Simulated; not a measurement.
# ScS (Fm-3m): convergence with cutoff

Aim: find how far cutoff must go before the results for ScS settle, at LDA. This setting moves, with any that are tied to it; all else stays.

Program: an electronic-structure code. These are calculated values, not measurements. Logs are shortened: lines on timing, memory, paths and dates and some standing lists are left out, and cuts for length are marked.

### 1 Starting point

It takes space group Fm-3m (No. 225, cubic). Conventional cell: a = 5.166 Å, b = 5.166 Å, c = 5.166 Å, α = 90.00°, β = 90.00°, γ = 90.00°. Sc (site symmetry m-3m) is surrounded by 6 S at 2.58 Å. S (site symmetry m-3m) has 6 Sc at 2.58 Å as nearest neighbours.

### 2 With cutoff 80 eV

input.yaml reads:

```yaml
crystal:
  lattice:
    - [0.0, 2.583, 2.583]
    - [2.583, 0.0, 2.583]
    - [2.583, 2.583, 0.0]
  atoms:
    - { symbol: Sc, position: [0.5, 0.5, 0.5] }
    - { symbol: S, position: [0.0, 0.0, 0.0] }
kpoints:
  mp_grid: { grid: [9, 9, 9] }
scf:
  occupations: { method: fermi_dirac, width: 0.05 }
hamiltonian:
  xc: lda
  pseudopotentials: { kind: all_electron, lapw: { basis_error: 0.001 } }
output:
  forces: true
  stress: true
  eigenvalues: true
basis:
  ecutwfc: 80
```

Potentials or basis: all-electron LAPW, scalar-relativistic.

The run is started by

```bash
$ dft run input.yaml --threads 1 --pin off --max-ram 3072MiB --backend cpu --events-out ev --progress --plain --runs-dir out
```

It took 2.9 s on 1 thread of Arm Neoverse V2, shared host; peak memory 0.24 GiB.

What came out:

```
Free energy            : -31582.8615 eV
Pressure               : -3.7 GPa
Band gap on the k mesh : none (metal or under the smearing width)
```

### 3 With cutoff 110 eV

input.yaml: that of step 2 with these lines changed.

```diff
@@ -20,2 +20,2 @@
 basis:
-  ecutwfc: 80
+  ecutwfc: 110
```

Potentials or basis: all-electron LAPW, scalar-relativistic.

The run is started by

```bash
$ dft run input.yaml --threads 1 --pin off --max-ram 3072MiB --backend cpu --events-out ev --progress --plain --runs-dir out
```

Wall time 3.2 s (1 thread of Arm Neoverse V2, shared host); peak memory 0.24 GiB.

Results:

```yaml
Free_energy: -31583.1736 eV
Pressure: -4.3 GPa
Band_gap_on_the_k_mesh: none (metal or under the smearing width)
```

### 4 With cutoff 140 eV

input.yaml: that of step 3 with these lines changed.

```diff
@@ -20,2 +20,2 @@
 basis:
-  ecutwfc: 110
+  ecutwfc: 140
```

The run is started by

```bash
$ dft run input.yaml --threads 1 --pin off --max-ram 3072MiB --backend cpu --events-out ev --progress --plain --runs-dir out
```

Wall time 3.5 s (1 thread of Arm Neoverse V2, shared host); peak memory 0.25 GiB.

What came out:

```
Free energy            : -31583.2262 eV
Pressure               : -4.3 GPa
Band gap on the k mesh : none (metal or under the smearing width)
```

### 5 With cutoff 180 eV

input.yaml: that of step 4 with these lines changed.

```diff
@@ -20,2 +20,2 @@
 basis:
-  ecutwfc: 140
+  ecutwfc: 180
```

The run is started by

```bash
$ dft run input.yaml --threads 1 --pin off --max-ram 3072MiB --backend cpu --events-out ev --progress --plain --runs-dir out
```

Wall time 4.3 s (1 thread of Arm Neoverse V2, shared host); peak memory 0.26 GiB.

Results:

| Property | Result |
| --- | --- |
| Free energy | -31583.2376 eV |
| Pressure | -4.3 GPa |
| Band gap on the k mesh | none (metal or under the smearing width) |

### 6 With cutoff 230 eV

input.yaml: that of step 5 with these lines changed.

```diff
@@ -20,2 +20,2 @@
 basis:
-  ecutwfc: 180
+  ecutwfc: 230
```

Potentials or basis: all-electron LAPW, scalar-relativistic.

The run is started by

```bash
$ dft run input.yaml --threads 1 --pin off --max-ram 3072MiB --backend cpu --events-out ev --progress --plain --runs-dir out
```

Wall time 4.8 s (1 thread of Arm Neoverse V2, shared host); peak memory 0.27 GiB.

Results:

| Item | Value |
| --- | --- |
| Free energy | -31583.2398 eV |
| Pressure | -4.3 GPa |
| Band gap on the k mesh | none (metal or under the smearing width) |

### 7 With cutoff 290 eV

input.yaml: that of step 6 with these lines changed.

```diff
@@ -20,2 +20,2 @@
 basis:
-  ecutwfc: 230
+  ecutwfc: 290
```

The run is started by

```bash
$ dft run input.yaml --threads 1 --pin off --max-ram 3072MiB --backend cpu --events-out ev --progress --plain --runs-dir out
```

Run time: 6.5 s. Hardware: 1 thread of Arm Neoverse V2, shared host; peak memory 0.29 GiB.

Results:

```yaml
Free_energy: -31583.2401 eV
Pressure: -4.3 GPa
Band_gap_on_the_k_mesh: none (metal or under the smearing width)
```

### 8 With cutoff 360 eV

input.yaml: that of step 7 with these lines changed.

```diff
@@ -20,2 +20,2 @@
 basis:
-  ecutwfc: 290
+  ecutwfc: 360
```

The run is started by

```bash
$ dft run input.yaml --threads 1 --pin off --max-ram 3072MiB --backend cpu --events-out ev --progress --plain --runs-dir out
```

Run time: 8.3 s. Hardware: 1 thread of Arm Neoverse V2, shared host; peak memory 0.33 GiB.

Results:

- Free energy: -31583.2401 eV
- Pressure: -4.3 GPa
- Band gap on the k mesh: none (metal or under the smearing width)

### 9 With cutoff 450 eV

input.yaml: that of step 8 with these lines changed.

```diff
@@ -20,2 +20,2 @@
 basis:
-  ecutwfc: 360
+  ecutwfc: 450
```

Potentials or basis: all-electron LAPW, scalar-relativistic.

The run is started by

```bash
$ dft run input.yaml --threads 1 --pin off --max-ram 3072MiB --backend cpu --events-out ev --progress --plain --runs-dir out
```

Wall time 13 s (1 thread of Arm Neoverse V2, shared host); peak memory 0.41 GiB.

Results (log left out):

```
Free energy            : -31583.2401 eV
Pressure               : -4.3 GPa
Band gap on the k mesh : none (metal or under the smearing width)
```

### 10 With cutoff 560 eV

input.yaml: that of step 9 with these lines changed.

```diff
@@ -20,2 +20,2 @@
 basis:
-  ecutwfc: 450
+  ecutwfc: 560
```

Potentials or basis: all-electron LAPW, scalar-relativistic.

The run is started by

```bash
$ dft run input.yaml --threads 1 --pin off --max-ram 3072MiB --backend cpu --events-out ev --progress --plain --runs-dir out
```

Output:

```text
Warning: RAYON_NUM_THREADS=1 ignored (pool sized by the plan → 1); use --threads N
LAPW: plane waves up to 12.124 Å⁻¹, error target 1.0e-3 eV per atom; small_component_spin mean_spin; the cutoff is typed (target and bands ask for 221.0 eV, largest radius times wave number 17.3, largest estimated error of a free atom 6.2e-8 eV); S in spheres of 1.160 Å, 14 of its electrons in bands, Dirac shells []; Sc in spheres of 1.423 Å, 11 of its electrons in bands, Dirac shells [] (how accurate: hamiltonian.pseudopotentials.lapw.basis_error, Limitations)
Engine: dft, aarch64-unknown-linux-gnu
Pseudopotentials: kind: all_electron
Pseudopotential: Sc, LAPW, valence charge 11, lapw/all_electron/scalar/gaussian/Sc, Koelling and Harmon's equation, gaussian nucleus
Pseudopotential: S, LAPW, valence charge 14, lapw/all_electron/scalar/gaussian/S, Koelling and Harmon's equation, gaussian nucleus
Functional definition: SPW92
  exchange = slater_x
  correlation = pw_c
Crystal: 2 atoms, lattice volume = 34.467 Å³
Basis set: ecut = 559.9999999999999 eV, 1037 PW (Γ), exchange–correlation at level 2
Bands: 17, of which v1, the nominal top of the filled ones, is band 13 counted from 1 (12 counted from 0)
Symmetry: 48 space group operations
Space group: Fm-3m (ITA 225), of the structure as read, at distance tolerance 3.3e-5 Å
k-points: 35 of 729
Non-local potential: Sc, projectors of the file, none
Non-local potential: S, projectors of the file, none
Initial density: superposition of atomic densities (chi_scale 0.1, normalization cell, long waves kept (reshape's long-wave potential 0.00 eV rms))
Initial wavefunctions: plane waves of lowest kinetic energy (no species holds an atomic orbital)
Functional: x = slater, c = lda
iter 1 solved again at ethr=1.92e-3 eV; its pass at ethr=1.00e-1 eV (dr2=4.81e-1 eV) is discarded
SCF iter   1: F=—  HF=-31583.404948 eV  |F-HF|=—  |Δ(HF+E_count)|=         —  Δρ=2.86e-2  dr2=4.84e-1  ethr=1.92e-3  ⟨swp⟩=2.2  Hψ=7762  notcnv=0
automatic band count: the SCF goes on with 21 bands, as 17 were too few: the levels above may hold too much charge
preconditioner: auto → Kerker (q_TF=auto, 2.586 Å⁻¹)  [metal: Δε(μ)=0.079 eV  Ē_g=11.731 eV  σ=0.050 eV  W_gap=0.37  n_scr=14 (ndim 8)  ℏωp=19.0 eV  f_vac=0.000  D(μ)=1.19/eV (n_scr^D=14)]
SCF iter   2: F=—  HF=-31583.258907 eV  |F-HF|=—  |Δ(HF+E_count)|=   1.46e-1  Δρ=1.30e-2  dr2=9.57e-2  ethr=1.92e-3  ⟨swp⟩=2.0  Hψ=2240  notcnv=0
SCF iter   3: F=—  HF=-31583.249628 eV  |F-HF|=—  |Δ(HF+E_count)|=   9.28e-3  Δρ=9.49e-3  dr2=5.44e-2  ethr=3.83e-4  ⟨swp⟩=2.0  Hψ=2009  notcnv=0
iter 4 solved again at ethr=2.41e-6 eV; its pass at ethr=2.18e-4 eV (dr2=6.02e-4 eV) is discarded
SCF iter   4: F=—  HF=-31583.241270 eV  |F-HF|=—  |Δ(HF+E_count)|=   8.36e-3  Δρ=1.69e-3  dr2=6.02e-4  ethr=2.41e-6  ⟨swp⟩=2.0  Hψ=3556  notcnv=0
SCF iter   5: F=—  HF=-31583.240062 eV  |F-HF|=—  |Δ(HF+E_count)|=   1.21e-3  Δρ=3.00e-4  dr2=2.05e-5  ethr=2.41e-6  ⟨swp⟩=2.3  Hψ=1979  notcnv=0
SCF iter   6: F=—  HF=-31583.240065 eV  |F-HF|=—  |Δ(HF+E_count)|=   2.92e-6  Δρ=1.43e-4  dr2=1.09e-5  ethr=8.19e-8  ⟨swp⟩=2.0  Hψ=1965  notcnv=0
SCF iter   7: F=—  HF=-31583.240062 eV  |F-HF|=—  |Δ(HF+E_count)|=   2.71e-6  Δρ=2.81e-5  dr2=2.74e-7  ethr=4.37e-8  ⟨swp⟩=2.0  Hψ=1964  notcnv=0
SCF iter   8: F=-31583.240062 eV  HF=-31583.240062 eV  |F-HF|=5.21e-9  |Δ(HF+E_count)|=   4.32e-8  Δρ=7.55e-6  dr2=2.85e-8  ethr=1.10e-9  ⟨swp⟩=2.0  Hψ=1964  notcnv=0
SCF 1 converged in 8 iterations: F = -31583.240062 eV  dr2 = 2.85e-8
SCF converged after 8 iterations
Free energy (F): -31583.240062 eV
Harris-Foulkes:  -31583.240062 eV  (|F-HF|=5.21e-9)
Internal energy: -31583.231791 eV  (E = F + TS)
E sigma→0 (E₀):  -31583.235926 eV
Entropy (-TS):   -0.008271 eV (-4.136 meV/atom)
Fermi energy:    12.859566 eV
--- Per-component energies (eV) ---
  E_band       = -1331.911430
  E_kinetic    = 31786.953261
  E_xc         = -1683.645118
  E_electrostatic = -61686.539934  (all electrons and nuclei)
  E_smearing   = -0.008271  (= −TS)
  E_closure    = 0.000000  (closes the sum)
  E_atoms      = -31569.291888  (free atoms, spherical and without spin; not in F)
  Σ components = -31583.240062   (vs F -31583.240062, Δ=0.00e0)
  Basis errors (estimates in eV, not in F): energy 1.0e-5 per atom: plane waves 4.0e-8 (2.6e-8 summed), levels above the bands 3.5e-81, relativity 2.4e-9, radial functions 9.9e-6, core shells 2.5e-7; eigenvalues (radial functions only) 2.8e-6; not estimated: angular momenta, meshes, grids; target (lapw.basis_error) 1.0e-3; muffin-tin radii S 1.160 Å, Sc 1.423 Å
--- Forces (eV/Å), atoms counted from 1 ---
  atom   1  Sc     0.00000000     0.00000000    -0.00000000
  atom   2  S     -0.00000000    -0.00000000     0.00000000
  max |Σ_I F_I| component: 2.90e-31 eV/Å
--- Stress (GPa, compression-positive) ---
       -4.326303       0.000000      -0.000000
        0.000000      -4.326303       0.000000
       -0.000000       0.000000      -4.326303
  P = ⅓ Tr σ = -4.3263 GPa (-43.263 kbar)
--- Band table (eV; the first three rows and the last of 35) ---
  k-point 0: bands = ["-193.0108", "-138.7001", "-138.7001", "-138.7001", "-36.8610", "-15.7465", "-15.7465", "-15.7465", "-2.5882", "9.9914", "9.9914", "9.9914", "12.5323", "12.5323", "12.5323", "13.0407", "13.0407", "15.4880", "21.5585", "23.2681", "23.2681"]
  k-point 1: bands = ["-193.0108", "-138.7001", "-138.7001", "-138.7001", "-36.8588", "-15.7715", "-15.7487", "-15.7487", "-2.4475", "9.1588", "9.5670", "9.5670", "12.7478", "12.7478", "12.7733", "13.6189", "13.6189", "16.1462", "21.3466", "23.0085", "23.0085"]
  k-point 2: bands = ["-193.0108", "-138.7001", "-138.7001", "-138.7001", "-36.8533", "-15.8339", "-15.7542", "-15.7542", "-2.0649", "7.6650", "8.8432", "8.8432", "13.1193", "13.2533", "13.2533", "14.8765", "14.8765", "17.2761", "20.7208", "21.9847", "21.9847"]
  k-point 34: bands = ["-193.0108", "-138.7001", "-138.7001", "-138.7001", "-36.8368", "-15.8760", "-15.8501", "-15.8121", "-1.2324", "6.8386", "7.3560", "7.6918", "13.2975", "14.0362", "14.8294", "15.1747", "15.4359", "19.5063", "20.0683", "20.5200", "21.9061"]
```

Run time: 19 s. Hardware: 1 thread of Arm Neoverse V2, shared host; peak memory 0.55 GiB.

Results:

```
Free energy            : -31583.2401 eV
Pressure               : -4.3 GPa
Band gap on the k mesh : none (metal or under the smearing width)
```

### 11 Summary

```
cutoff  energy less the tightest run, at zero smearing (meV/atom)  pressure (GPa)  SCF cycles  CPU time (s)  peak memory (GiB)
 80 eV                                                     189.19           -3.69           8           2.9               0.24
110 eV                                                      33.19           -4.27           8           3.2               0.24
140 eV                                                       6.91           -4.32           8           3.5               0.25
180 eV                                                       1.21           -4.32           8           4.3               0.26
230 eV                                                       0.12           -4.33           8           4.8               0.27
290 eV                                                       0.00           -4.33           8           6.5               0.29
360 eV                                                       0.00           -4.33           8           8.3               0.33
450 eV                                                       0.00           -4.33           8            13               0.41
560 eV                                                       0.00           -4.33           8            19               0.55
```

Against the tightest run, the energy stays within 1 meV/atom from 230 eV on; the pressure stays within 0.1 GPa from 110 eV on. The tightest run that finished is the yardstick and may itself not be fully converged.
